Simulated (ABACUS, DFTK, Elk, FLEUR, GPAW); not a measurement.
Equation of state of WC under PBEsol

```cif
data_structure
_symmetry_space_group_name_H-M 'Fm-3m'
_symmetry_Int_Tables_number 225
_cell_length_a 4.3854
_cell_length_b 4.3854
_cell_length_c 4.3854
_cell_angle_alpha 90.000
_cell_angle_beta 90.000
_cell_angle_gamma 90.000
_cell_volume 84.34
loop_
_atom_site_label
_atom_site_type_symbol
_atom_site_symmetry_multiplicity
_atom_site_Wyckoff_symbol
_atom_site_fract_x
_atom_site_fract_y
_atom_site_fract_z
_atom_site_occupancy
W1 W 4 a 0.00000 0.00000 0.00000 1
C1 C 4 b 0.50000 0.00000 0.00000 1
```

The cell is a database's computed one, not the measured one.

The cell was scaled at fixed shape and fractions and run with DFTK, PseudoDojo SR PBEsol 0.4.1 standard (PBEsol), cutoff 1116 eV; PBEsol, k mesh 10 × 10 × 10 on the cell of 2 atoms, fermi-dirac occupations of 0.05 eV, no spin polarisation, no spin-orbit coupling. Energies are those that the program minimises, any entropy of the smearing included. For a metal such a mesh isn't converged to the digits shown.

| V (Å³/atom) | energy over the lowest row (meV/atom) |
| --- | --- |
| 9.9096 | 15.58 |
| 10.1204 | 2.11 |
| 10.3313 | 0.00 |
| 10.5421 | 8.07 |
| 10.7530 | 25.29 |
| 10.9638 | ? |
| 11.1747 | 83.45 |

Task: Fit the third-order Birch-Murnaghan form, give V0, B0 and B′, and predict the energy left open.

Result: With y = (V0/V)^(2/3), E = E0 + (9 V0 B0/16) [(y - 1)³ B′ + (y - 1)² (6 - 4y)]. Least squares through the rows shown give V0 = 10.2667 Å³/atom, E0 = -0.49 meV, B0 = 389.3 GPa (1 eV/Å³ = 160.218 GPa) and B′ = 4.32, with a largest miss of 0.00 meV. At V = 10.9638 the form with these constants gives 50.69 meV; the run gave 50.70 meV an atom. Other set-ups at this level, from all their volumes (Å³/atom, GPa): ABACUS, PseudoDojo NC SR 0.4.1 PBEsol standard, plane waves: V0 10.267, B0 389.3; Elk, all-electron APW+lo, large basis: V0 10.255, B0 388.7; FLEUR, all-electron, FLAPW: V0 10.256, B0 388.7; GPAW, PAW data sets generated for this functional: V0 10.244, B0 390.8.

Wall-clock times with 2 atoms in the input: PBEsol equation of state in GPAW, 2.6 min on one thread. The hosts were shared with other jobs, which can slow a run.
